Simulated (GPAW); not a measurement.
MgBr2:

```
Br Mg
1.0
     3.81000    0.00000    0.00000
    -1.90500    3.29956    0.00000
     0.00000    0.00000    6.26000
Br Mg
2 1
Direct
  0.66667 0.33333 0.75000
  0.33333 0.66667 0.25000
  0.00000 0.00000 0.00000
```

| Quantity | Value |
| --- | --- |
| Program | GPAW 26.7.0 |
| Task | relaxation of cell and atoms |
| Functional | PBEsol |
| Dispersion | D3 |
| Potentials or basis | PAW data sets generated in the run's folder for this functional |
| Cutoff | 800 eV |
| Basis | pw |
| k mesh | 6 × 6 × 3 |
| Occupations | fermi-dirac, width 0.05 eV |
| Spin | no spin polarisation |

At the start: pressure -1.8 GPa; volume 26.23 Å³/atom.

Task: How do energy, volume and symmetry change on relaxing?

Result: Over 4 steps the energy falls by 8.8 meV/atom and the volume is 25.56 Å³/atom (-2.6 %); space group P-3m1 (No. 164, to 0.05 Å).

Step by step:
```csv
step,energy change (eV),largest force (eV/Å),pressure (GPa),volume (Å³)
1,0.0000,0.3898,-1.75,78.70
2,-0.0075,0.3328,-1.49,78.37
3,-0.0263,0.0112,0.14,76.58
4,-0.0263,0.0061,0.05,76.68
```

Final structure:
```cif
data_structure
_symmetry_space_group_name_H-M 'P 1'
_symmetry_Int_Tables_number 1
_cell_length_a 3.7834
_cell_length_b 3.7834
_cell_length_c 6.1854
_cell_angle_alpha 90.000
_cell_angle_beta 90.000
_cell_angle_gamma 120.000
_cell_volume 76.68
loop_
_atom_site_label
_atom_site_type_symbol
_atom_site_fract_x
_atom_site_fract_y
_atom_site_fract_z
_atom_site_occupancy
Br1 Br 0.66667 0.33333 0.75571 1
Br2 Br 0.33333 0.66667 0.24429 1
Mg1 Mg 0.00000 0.00000 0.00000 1
```

Caveat: the real-space grid changes only in steps as the cell moves.

Run time: the PBEsol+D3 cell relaxation behind this (3 atoms in its input) took 2.9 min (wall time) on one thread of Intel Xeon at 2.5 GHz (Skylake/Cascade Lake). The host was shared, so the time is rough.
